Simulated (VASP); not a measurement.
# ZnSnO3 (R-3) in VASP: further runs

Runs on ZnSnO3. Level: PBEsol. Tasks: single point.

Program: VASP 6.6.1. These are calculated values, not measurements. Logs are shortened: lines on timing, memory, paths and dates and some standing lists are left out, and cuts for length are marked.

## (1) Starting point

Symmetry: R-3, No. 148, trigonal system. The conventional cell has a = 5.379 Å, b = 5.379 Å, c = 14.295 Å, α = 90.00°, β = 90.00°, γ = 120.00°. Sn (site symmetry 3) has 6 O at 2.07 to 2.15 Å as nearest neighbours. Around Zn (site symmetry 3) lie 6 O at 2.06 to 2.34 Å. O (site symmetry 1) has 2 Zn at 2.06 to 2.34 Å and 2 Sn at 2.07 to 2.15 Å as nearest neighbours.

The cell comes from a database or a generator and needn't be the stable form of this composition.

## (2) Single point, PBEsol

File INCAR:

```
PREC = Accurate
ENCUT = 450
EDIFF = 0.001
ISMEAR = 0
SIGMA = 0.05
LREAL = F
LASPH = T
NELM = 100
ALGO = Normal
ISIF = 2
LWAVE = F
LCHARG = F
GGA = PS
NBANDS = 55
ADDGRID = F
```

File KPOINTS:

```
Automatic mesh
0
Gamma
  4 4 4
```

File POSCAR:

```
ZnSnO3
1.0
    2.6895127875      1.5527909318      4.7649044127
   -2.6895127875      1.5527909318      4.7649044127
    0.0000000000     -3.1055818637      4.7649044127
Sn Zn O
2 2 6
Direct
    0.8500380000      0.8500380000      0.8500380000
    0.1499620000      0.1499620000      0.1499620000
    0.6345380000      0.6345380000      0.6345380000
    0.3654620000      0.3654620000      0.3654620000
    0.2401540000      0.9500130000      0.5542380000
    0.5542380000      0.2401540000      0.9500130000
    0.9500130000      0.5542380000      0.2401540000
    0.4457620000      0.7598460000      0.0499870000
    0.7598460000      0.0499870000      0.4457620000
    0.0499870000      0.4457620000      0.7598460000
```

Potentials or basis: VASP PAW PBE potentials, release 64 (Sn_d, Zn, O).

Launch:

```bash
$ cat potpaw_PBE.64/Sn_d/POTCAR potpaw_PBE.64/Zn/POTCAR potpaw_PBE.64/O/POTCAR > POTCAR
$ mpirun -np 1 vasp_std > vasp.out
```

OUTCAR:

```text
PREC = Accurate
   ENCUT = 450
   EDIFF = 0.001
   ISMEAR = 0
   LREAL = F
   LASPH = T
   NELM = 100
   ISIF = 2
   GGA = PS

 Found     14 irreducible k-points:

 Following reciprocal coordinates:
            Coordinates               Weight
  0.000000  0.000000  0.000000      1.000000
  0.250000  0.000000  0.000000      6.000000
  0.500000  0.000000  0.000000      3.000000
  0.250000  0.250000  0.000000      6.000000
  0.500000  0.250000  0.000000      6.000000
  0.500000  0.000000 -0.250000      6.000000
   k-points           NKPTS =     14   k-points in BZ     NKDIM =     14   number of bands    NBANDS=     55
   number of dos      NEDOS =    301   number of ions     NIONS =     10
   total plane-waves  NPLWV =  64000
   dimension x,y,z NGX =    40 NGY =   40 NGZ =   40
   dimension x,y,z NGXF=    80 NGYF=   80 NGZF=   80
   ions per type =               2   2   6
   NGX,Y,Z   is equivalent  to a cutoff of  11.69, 11.69, 11.69 a.u.
   NGXF,Y,Z  is equivalent  to a cutoff of  23.38, 23.38, 23.38 a.u.
 SYSTEM =  unknown system
   PREC   = accura    normal or accurate (medium, high low for compatibility)
   ISTART =      0    job   : 0-new  1-cont  2-samecut
   ICHARG =      2    charge: 1-file 2-atom 10-const
   ISPIN  =      1    spin polarized calculation?
   LNONCOLLINEAR =      F non collinear calculations
   LSORBIT =      F    spin-orbit coupling
   LASPH  =      T    aspherical Exc in radial PAW
   ENCUT  =  450.0 eV  33.07 Ry    5.75 a.u.   9.84  9.84  9.84*2*pi/ulx,y,z
   NELM   =    100;   NELMIN=  2; NELMDL= -5     # of ELM steps
   EDIFF  = 0.1E-02   stopping-criterion for ELM
   LREAL  =      F    real-space projection
   EDIFFG = 0.1E-01   stopping-criterion for IOM
   NSW    =      0    number of steps for IOM
   IBRION =     -1    ionic relax: 0-MD 1-quasi-New 2-CG
   NFREE  =      0    steps in history (QN), initial steepest desc. (CG)
   ISIF   =      2    stress and relaxation
   ISYM   =      2    0-nonsym 1-usesym 2-fastsym
   POTIM  = 0.5000    time-step for ionic-motion
   TEBEG  =    0.0;   TEEND  =   0.0 temperature during run
   PSTRESS=    0.0 pullay stress
   NELECT =      88.0000    total number of electrons
   NUPDOWN=      -1.0000    fix difference up-down
   EMIN   =  10.00;   EMAX   =-10.00  energy-range for DOS
   EFERMI =   0.00;   METHOD = LEGACY
   ISMEAR =     0;   SIGMA  =   0.05  broadening in eV -4-tet -1-fermi 0-gaus
   EFERMI_NEDOS =   21; number of points for ismear=-14 and -15
   IALGO  =     38    algorithm
   IMIX   =      4    mixing-type and parameters
     AMIX     =   0.40;   BMIX     =  1.00
     AMIX_MAG =   1.60;   BMIX_MAG =  1.00
  volume/ion in A,a.u.               =      11.94        80.57
  Fermi-wavevector in a.u.,A,eV,Ry     =   1.478785  2.794498 29.753290  2.186805
  Thomas-Fermi vector in A             =   2.593023
   LORBIT       =      0    0 simple, 1 ext, 2 COOP (PROOUT), +10 PAW based schemes
   GGA     = PS    functional components
   LHFCALC =     F    Hartree Fock is set to
   AEXX    =    0.0000 exact exchange contribution
   IVDW    =     0    specifies the selected vdW correction
   LEPSILON=     F    determine dielectric tensor
   LRPA    =     F    only Hartree local field effects (RPA)
 non-spin polarized calculation
 Gauss-broadening in eV      SIGMA  =   0.05
  energy-cutoff  :      450.00
  volume of cell :      119.40
 maximum number of plane-waves:      2615
   NGX = 19   NGY = 19   NGZ = 19

 number of electron      88.0000005 magnetization

 Free energy of the ion-electron system (eV)
  ---------------------------------------------------
  ext. energy  EPLUGINS =         0.00000000
  ---------------------------------------------------
  free energy    TOTEN  =       -58.53618304 eV

  energy without entropy =      -58.53618304  energy(sigma->0) =      -58.53618304

 E-fermi :   3.8669     XC(G=0): -11.4751

 val. band max:        3.6239111008   @ k =   0.2500   0.0000   0.0000
 cond. band min:       4.8253475925   @ k =   0.0000   0.0000   0.0000
 fundamental gap:      1.2014364917
 Fermi energy:         3.8668925288

 k-point     1 :       0.0000    0.0000    0.0000
  band No.  band energies     occupation
      1     -16.6039      2.00000
      2     -16.6039      2.00000
      3     -16.3639      2.00000
      4     -16.3639      2.00000
      5     -16.0897      2.00000
      6     -16.0148      2.00000
[... 47 lines left out ...]
     54      13.2473      0.00000
     55      14.1150      0.00000

 k-point     2 :       0.2500    0.0000    0.0000
  band No.  band energies     occupation
      1     -16.6818      2.00000
      2     -16.6322      2.00000
      3     -16.3305      2.00000
      4     -16.2742      2.00000
      5     -16.0885      2.00000
      6     -16.0454      2.00000
[... 47 lines left out ...]
     54      13.8506      0.00000
     55      14.2449      0.00000

 k-point     3 :       0.5000    0.0000    0.0000
  band No.  band energies     occupation
      1     -16.7344      2.00000
      2     -16.6537      2.00000
      3     -16.3053      2.00000
      4     -16.2106      2.00000
      5     -16.0873      2.00000
      6     -16.0725      2.00000
[... 47 lines left out ...]
     54      13.8036      0.00000
     55      14.3477      0.00000

 k-point     4 :       0.2500    0.2500    0.0000
  band No.  band energies     occupation
      1     -16.6754      2.00000
      2     -16.6402      2.00000
      3     -16.3286      2.00000
      4     -16.2742      2.00000
      5     -16.0878      2.00000
      6     -16.0472      2.00000
[... 47 lines left out ...]
     54      13.9951      0.00000
     55      14.1349      0.00000

 k-point     5 :       0.5000    0.2500    0.0000
  band No.  band energies     occupation
      1     -16.7641      2.00000
      2     -16.5783      2.00000
      3     -16.4180      2.00000
      4     -16.1339      2.00000
      5     -16.0896      2.00000
      6     -16.0665      2.00000
[... 47 lines left out ...]
     54      13.9709      0.00000
     55      14.2831      0.00000

 k-point     6 :       0.5000    0.0000   -0.2500
  band No.  band energies     occupation
      1     -16.7658      2.00000
      2     -16.5784      2.00000
      3     -16.4152      2.00000
      4     -16.1330      2.00000
      5     -16.0895      2.00000
      6     -16.0684      2.00000
[... 47 lines left out ...]
     54      13.7595      0.00000
     55      14.3972      0.00000

 [... further k-points ...]
[... 5 lines left out ...]
  --------------------------------------------------------------------------------------
  -------------------------------------------------------------------------------------
  Total       -5.4692019     -5.4692019     -5.0177390      0.0000001      0.0000000      0.0000000
  in kB      -73.3909473    -73.3909473    -67.3327901      0.0000007      0.0000000      0.0000000
  external PRESSURE =     -71.3715616 kB  Pullay stress =       0.0000000 kB

 VOLUME and BASIS-vectors are now :
 -----------------------------------------------------------------------------
  energy-cutoff  :      450.00
  volume of cell :      119.40
      direct lattice vectors                 reciprocal lattice vectors
     2.689512788  1.552790932  4.764904413     0.185907277  0.107333617  0.069955933
    -2.689512788  1.552790932  4.764904413    -0.185907277  0.107333617  0.069955933
     0.000000000 -3.105581864  4.764904413     0.000000000 -0.214667233  0.069955933

 POSITION                                       TOTAL-FORCE (eV/Angst)
 -----------------------------------------------------------------------------------
      0.00000     -0.00000     12.15105         0.000000      0.000000     -0.077979
      0.00000     -0.00000      2.14366         0.000000     -0.000000      0.077979
      0.00000     -0.00000      9.07054         0.000000      0.000000     -0.018270
      0.00000     -0.00000      5.22417         0.000000     -0.000000      0.018270
     -1.90917      0.12685      8.31192         0.003100      0.024275     -0.039475
      0.84473     -1.71682      8.31192        -0.022573     -0.009453     -0.039475
      1.06444      1.58997      8.31192         0.019473     -0.014822     -0.039475
     -0.84473      1.71682      5.98279         0.022573      0.009453      0.039475
      1.90917     -0.12685      5.98279        -0.003100     -0.024275      0.039475
     -1.06444     -1.58997      5.98279        -0.019473      0.014822      0.039475
 -----------------------------------------------------------------------------------
    total drift:                               -0.000000      0.000000     -0.000000

  FREE ENERGIE OF THE ION-ELECTRON SYSTEM (eV)
  ---------------------------------------------------
  free  energy   TOTEN  =       -58.5361830357 eV

  energy  without entropy=      -58.5361830357  energy(sigma->0) =      -58.53618304
```

Run time: 48 s. Hardware: 1 thread of Intel Xeon Platinum 8488C (Sapphire Rapids), shared host; peak memory 0.27 GiB.

These settings aren't checked as converged: the numbers below hold their error.

Results:

```
Free energy            : -58.5362 eV
Largest force          : 0.078 eV/Å
Band gap on the k mesh : 1.20 eV, indirect (least direct gap 1.27 eV)
```

Caveat: the cutoff is under 1.25 times the usual one of these potentials, so pressure, stress and relaxed cells hold a basis-set (Pulay) error; the PAW data sets were made with another functional, which shifts forces and pressure a little; spin-orbit coupling is left out, which moves the levels of the heavy elements.

## (3) Single point, PBEsol

INCAR: that of step 2 with these lines changed.

```diff
@@ -2,3 +2,3 @@
 ENCUT = 450
-EDIFF = 0.001
+EDIFF = 1E-5
 ISMEAR = 0
```

KPOINTS is that of step 2.

POSCAR is that of step 2.

Potentials or basis: VASP PAW PBE potentials, release 64 (Sn_d, Zn, O).

Launch:

```bash
$ cat potpaw_PBE.64/Sn_d/POTCAR potpaw_PBE.64/Zn/POTCAR potpaw_PBE.64/O/POTCAR > POTCAR
$ mpirun -np 1 vasp_std > vasp.out
```

Run time: 62 s. Hardware: 1 thread of Intel Xeon Platinum 8488C (Sapphire Rapids), shared host; peak memory 0.26 GiB.

The run converged, but some of its settings lie outside the range that counts as converged, so its numbers aren't taken as properties of the crystal.

What came out:

| Quantity | Value |
| --- | --- |
| Free energy | -58.5362 eV |
| Largest force | 0.073 eV/Å |
| Band gap on the k mesh | 1.21 eV, indirect (least direct gap 1.27 eV) |

Caveat: the cutoff is under 1.25 times the usual one of these potentials, so pressure, stress and relaxed cells hold a basis-set (Pulay) error; the PAW data sets were made with another functional, which shifts forces and pressure a little; spin-orbit coupling is left out, which moves the levels of the heavy elements.

## (4) Single point, PBEsol

INCAR: that of step 3 with these lines changed.

```diff
@@ -2,3 +2,3 @@
 ENCUT = 450
-EDIFF = 1E-5
+EDIFF = 1E-7
 ISMEAR = 0
@@ -14,2 +14,2 @@
 NBANDS = 55
-ADDGRID = F
+ADDGRID = T
```

KPOINTS is that of step 3.

POSCAR is that of step 3.

Launch:

```bash
$ cat potpaw_PBE.64/Sn_d/POTCAR potpaw_PBE.64/Zn/POTCAR potpaw_PBE.64/O/POTCAR > POTCAR
$ mpirun -np 1 vasp_std > vasp.out
```

Wall time 85 s (1 thread of Intel Xeon Platinum 8488C (Sapphire Rapids), shared host); peak memory 0.38 GiB.

These settings aren't checked as converged: the numbers below hold their error.

Results:

```yaml
Free_energy: -58.5362 eV
Largest_force: 0.072 eV/Å
Band_gap_on_the_k_mesh: 1.21 eV, indirect (least direct gap 1.27 eV)
```

Caveat: the cutoff is under 1.25 times the usual one of these potentials, so pressure, stress and relaxed cells hold a basis-set (Pulay) error; the PAW data sets were made with another functional, which shifts forces and pressure a little; spin-orbit coupling is left out, which moves the levels of the heavy elements.

## (5) Single point, PBEsol

File INCAR:

```
PREC = Normal
ENCUT = 450
EDIFF = 1E-4
ISMEAR = 0
SIGMA = 0.05
LREAL = Auto
LASPH = T
NELM = 100
ALGO = Normal
ISIF = 2
LWAVE = F
LCHARG = F
GGA = PS
NBANDS = 55
ADDGRID = F
```

KPOINTS is that of step 4.

POSCAR is that of step 4.

Launch:

```bash
$ cat potpaw_PBE.64/Sn_d/POTCAR potpaw_PBE.64/Zn/POTCAR potpaw_PBE.64/O/POTCAR > POTCAR
$ mpirun -np 1 vasp_std > vasp.out
```

Wall time 44 s (1 thread of Intel Xeon Platinum 8488C (Sapphire Rapids), shared host); peak memory 0.2 GiB.

The run converged, but some of its settings lie outside the range that counts as converged, so its numbers aren't taken as properties of the crystal.

Results:

```yaml
Free_energy: -58.5435 eV
Largest_force: 0.069 eV/Å
Band_gap_on_the_k_mesh: 1.21 eV, indirect (least direct gap 1.27 eV)
```

Caveat: the cutoff is under 1.25 times the usual one of these potentials, so pressure, stress and relaxed cells hold a basis-set (Pulay) error; the PAW data sets were made with another functional, which shifts forces and pressure a little; spin-orbit coupling is left out, which moves the levels of the heavy elements.

## (6) Single point, PBEsol

File INCAR:

```
PREC = Accurate
ENCUT = 350
EDIFF = 1E-7
ISMEAR = 0
SIGMA = 0.05
LREAL = F
LASPH = T
NELM = 100
ALGO = Normal
ISIF = 2
LWAVE = F
LCHARG = F
GGA = PS
NBANDS = 55
ADDGRID = F
```

File KPOINTS:

```
Automatic mesh
0
Gamma
  5 5 5
```

POSCAR is that of step 5.

Potentials or basis: VASP PAW PBE potentials, release 64 (Sn_d, Zn, O).

Launch:

```bash
$ cat potpaw_PBE.64/Sn_d/POTCAR potpaw_PBE.64/Zn/POTCAR potpaw_PBE.64/O/POTCAR > POTCAR
$ mpirun -np 1 vasp_std > vasp.out
```

It took 75 s on 1 thread of Intel Xeon Platinum 8488C (Sapphire Rapids), shared host; peak memory 0.23 GiB.

The run converged, but a check on its numbers failed (symmetry, net force, bounds or a known fault of this set-up), so they aren't taken as properties of the crystal.

Caveat: the cutoff lies under the usual one of these potentials, so the numbers hold a large basis-set error; the PAW data sets were made with another functional, which shifts forces and pressure a little; spin-orbit coupling is left out, which moves the levels of the heavy elements; an odd mesh through Γ misses points on the zone boundary, where band edges often lie.
